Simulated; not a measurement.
The system is Ni3Pt.

```
Pt Ni
1.0
     3.62457    0.00000    0.00000
     0.00000    3.62457    0.00000
     0.00000    0.00000    3.62457
Pt Ni
1 3
Direct
  0.00000 0.00000 0.00000
  0.50000 0.50000 0.00000
  0.00000 0.50000 0.50000
  0.50000 0.00000 0.50000
```

The cell comes from a database or a generator and needn't be the stable form of this composition.

Base run:

* Program: an electronic-structure code
* Functional: PBEsol
* Potentials or basis: built-in PAW
* Cutoff: 420 eV (not typed: the program's choice for these potentials)
* k mesh: 6 × 6 × 6
* Occupations: fermi-dirac, width 0.05 eV
* Spin: collinear spin, ferromagnetic start
* Starting moments: [0.0, 0.5, 0.5, 0.5] μB
* Fixed moment: 1.5 μB

Its results: pressure -5.7 GPa; site moments Pt +0.21; Ni +0.46 μB.

Task: After a change of settings the same cell gave: pressure 8.6 GPa; site moments Pt +1.05; Ni +1.52 μB. Which change was it?
A. fixed moment from 1.5 μB to 6 μB; moments at the start from [0.0, 0.5, 0.5, 0.5] to [0.0, 2.0, 2.0, 2.0]
B. fixed moment from 1.5 μB to 3.8 μB; moments at the start from [0.0, 0.5, 0.5, 0.5] to [0.0, 1.27, 1.27, 1.27]
C. fixed moment from 1.5 μB to 4.5 μB; moments at the start from [0.0, 0.5, 0.5, 0.5] to [0.0, 1.5, 1.5, 1.5]
D. fixed moment from 1.5 μB to 2.2 μB; moments at the start from [0.0, 0.5, 0.5, 0.5] to [0.0, 0.73, 0.73, 0.73]

Result: A.

Caveats: the total moment is fixed, so each spin has its own Fermi level; the PAW data sets come from PBE, with cores solved anew for the run's functional, which leaves a small shift of forces and pressure; the thresholds are loose for stress.

Timing: 7 timed runs behind this (PBEsol single point; inputs of 4 atoms) needed 6.4 to 9.7 s of wall time each (median 7.9 s), on 2 threads of Intel Xeon at 2.5 GHz (Skylake/Cascade Lake). Launch command: `dft run input.yaml --threads 2 --pin off --max-ram 5632MiB --backend cpu --events-out ev --progress --plain --runs-dir out`. The hosts were shared, so the times are rough. The program was a development build.
